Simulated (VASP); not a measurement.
Wanted: the native input for a VASP 6.6.1 run.

| Quantity | Value |
| --- | --- |
| Task | single point |
| Functional | PBE |
| Potentials or basis | VASP PAW PBE potentials, release 64 (Fe, O) |
| Cutoff | 520 eV |
| k mesh | 8 × 8 × 8 |
| Occupations | gaussian, width 0.05 eV |
| Spin | no spin polarisation |
| Further INCAR settings | ALGO = Fast; EDIFF = 1e-06 |

The structure of FeO lies in POSCAR:

```
FeO
1.0
    1.5176821100      0.8762341800      2.5157945800
   -1.5176821100      0.8762341800      2.5157945800
    0.0000000000     -1.7524683500      2.5157945800
Fe O
1 1
Direct
    0.0000000000      0.0000000000      0.0000000000
    0.5000000000      0.5000000000      0.5000000000
```

The input as run:

INCAR

```
SYSTEM = FeO
PREC = Accurate
ENCUT = 520
EDIFF = 1E-6
ISMEAR = 0
SIGMA = 0.05
LREAL = .False.
LASPH = .True.
NELM = 150
ALGO = Fast
ISIF = 2
LWAVE = .False.
LCHARG = .False.
GGA = PE
```

KPOINTS

```
regular mesh
0
Gamma
  8 8 8
  0 0 0
```

Potentials or basis: VASP PAW PBE potentials, release 64 (Fe, O).

The run is started by

```console
$ cat potpaw_PBE.64/Fe/POTCAR potpaw_PBE.64/O/POTCAR > POTCAR
$ mpirun -np 1 vasp_std > vasp.out
```

It gave:

The pressure is -25.9 GPa and the band gap on the k mesh is none (metal or under the smearing width).

Caveat: so large a pressure means that the cell lies far from this level's equilibrium, or that cutoff or potentials fall short; the run has no spin polarisation; semilocal functionals often make such compounds metallic where correlation or magnetic order opens a gap, which also shifts bond lengths.

Run time: 7.9 s on 1 thread of AMD EPYC 9R45 96-Core Processor (Zen 5) (shared host), peak memory 0.12 GiB.
